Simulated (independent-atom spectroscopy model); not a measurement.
# Simulated characterisation of LaIO

Density 5.972 g/cm³ (from a cell in the Crystallography Open Database); formula mass 282 g/mol; mass fractions La 49.3 %, I 45.0 %, O 5.7 %.

**Electron-excited X-ray lines.** Calculated thin-foil intensities (RBEB ionisation, xraylib yields and rates) for an ideal detector. Only a fixed set of main lines is modelled (Kα, Kβ; from Sc Lℓ, Lη, Lα, Lβ1-4,6,15, Lγ1-3; from Gd Mα and Mβ, which are rough), and Siegbahn partners within 80 eV are merged at their weighted mean. Lines under 0.5 % are left out.

Conditions: 100 keV beam, spectrum up to 20 keV.

```tsv
energy (keV)	assignment	relative intensity
0.525	O Kα1,2	61.3
3.485	I Lℓ	3.8
3.780	I Lη	1.3
3.936	I Lα1,2	99.9
4.121	La Lℓ	3.9
4.221	I Lβ1	44.7
4.292	I Lβ3,4	18.3
4.371	I Lβ6	0.81
4.508	I Lβ2,15	14.0
4.529	La Lη	1.2
4.649	La Lα1,2	100.0
4.803	I Lγ1	6.4
5.042	La Lβ1	44.0
5.062	La Lβ4	6.7
5.065	I Lγ2,3	3.9
5.143	La Lβ3	10.3
5.212	La Lβ6	0.89
5.384	La Lβ2,15	16.3
5.792	La Lγ1	7.4
6.069	La Lγ2,3	4.0
```

**Photoelectron survey.** Simulated survey. Each area is atoms × Dirac-Hartree-Slater cross section × dipole angular factor (unpolarised light) × TPP-2M mean free path, with flat transmission and tabulated elemental binding energies, so there are no chemical shifts. The TPP-2M gap parameter is set to 0, which shortens the paths if the solid is an insulator. At this photon energy non-dipole terms are ignored and TPP-2M is extrapolated. Listed are full shells bound by more than 14 eV, with kinetic energy above 150 eV and area above 1 % of the strongest (a doublet is listed only if both partners pass the cuts on binding and kinetic energy, and then whole if its stronger partner passes 1 %); Auger lines and the 2s levels of N, O and F are left out, and shallow levels are bands in real solids.

Conditions: photon energy 5414.7 eV, 60° between source and analyser.

```
binding energy (eV)  assignment  relative intensity
               16.8    La 5p3/2                 2.5
               19.3    La 5p1/2                 1.4
               34.3       La 5s                 1.8
               48.9     I 4d5/2                 4.1
               50.6     I 4d3/2                 3.0
              102.5    La 4d5/2                 7.5
              105.3    La 4d3/2                 5.4
              123.0        I 4p                17.9
              186.0        I 4s                 7.4
              196.0    La 4p3/2                16.1
              205.8    La 4p1/2                 8.9
              274.7       La 4s                 9.5
              532.0        O 1s                 5.5
              619.3     I 3d5/2                24.4
              630.8     I 3d3/2                17.6
              836.0    La 3d5/2                37.1
              853.0    La 3d3/2                26.8
              875.0     I 3p3/2                53.1
              931.0     I 3p1/2                29.1
             1072.0        I 3s                28.8
             1128.0    La 3p3/2                66.1
             1209.0    La 3p1/2                35.9
             1362.0       La 3s                32.4
             4557.0     I 2p3/2               100.0
             4852.0     I 2p1/2                40.8
             5188.0        I 2s                13.9
```

**X-ray optical constants.** With n = 1 − δ + iβ, δ and β are computed by summing Henke factors over the formula unit; they are rough near edges. The attenuation length counts photoabsorption alone, and no critical angle is given where β exceeds 0.3 δ.

```
hν (eV)          δ          β  attenuation length (μm)  critical angle (°)
   60.5  3.581e-02  1.984e-02                   0.0822                   –
  183.3  1.537e-02  1.668e-03                    0.323                10.0
    403  2.579e-03  8.955e-04                    0.273                   –
  524.9  1.376e-03  5.013e-04                    0.375                   –
  676.8  9.169e-04  8.840e-04                    0.165                   –
 1486.7  3.945e-04  1.702e-04                    0.390                   –
   1740  3.025e-04  1.022e-04                    0.555                   –
  10000  1.039e-05  1.027e-06                     9.61               0.261
  25300  1.596e-06  3.185e-08                      122               0.102
```

The total electron density is 1.51 per Å³.

**Electron mean free paths.** Computed with TPP-2M (inelastic) and free-atom Dirac partial waves (elastic, transport); the effective attenuation length for overlayers is L = λ(1 − 0.738 ω) with albedo ω = λ/(λ + λ_tr). The TPP-2M gap parameter is set to 0, which shortens the paths if the solid is an insulator. Both formulas are extrapolated above 2 keV.

TPP-2M valence count per formula unit: 22; free-electron plasmon energy 19.7 eV.

| energy (eV) | inelastic λ (nm) | elastic (nm) | transport (nm) | albedo | attenuation length (nm) |
| --- | --- | --- | --- | --- | --- |
| 100 | 0.501 | 0.391 | 1.23 | 0.289 | 0.394 |
| 200 | 0.670 | 0.505 | 1.66 | 0.287 | 0.528 |
| 244 | 0.748 | 0.545 | 1.84 | 0.289 | 0.589 |
| 500 | 1.19 | 0.737 | 3.00 | 0.284 | 0.939 |
| 700 | 1.51 | 0.869 | 4.12 | 0.268 | 1.21 |
| 974 | 1.93 | 1.03 | 5.86 | 0.248 | 1.58 |
| 1000 | 1.97 | 1.04 | 6.02 | 0.246 | 1.61 |
| 1200 | 2.26 | 1.15 | 7.47 | 0.232 | 1.87 |
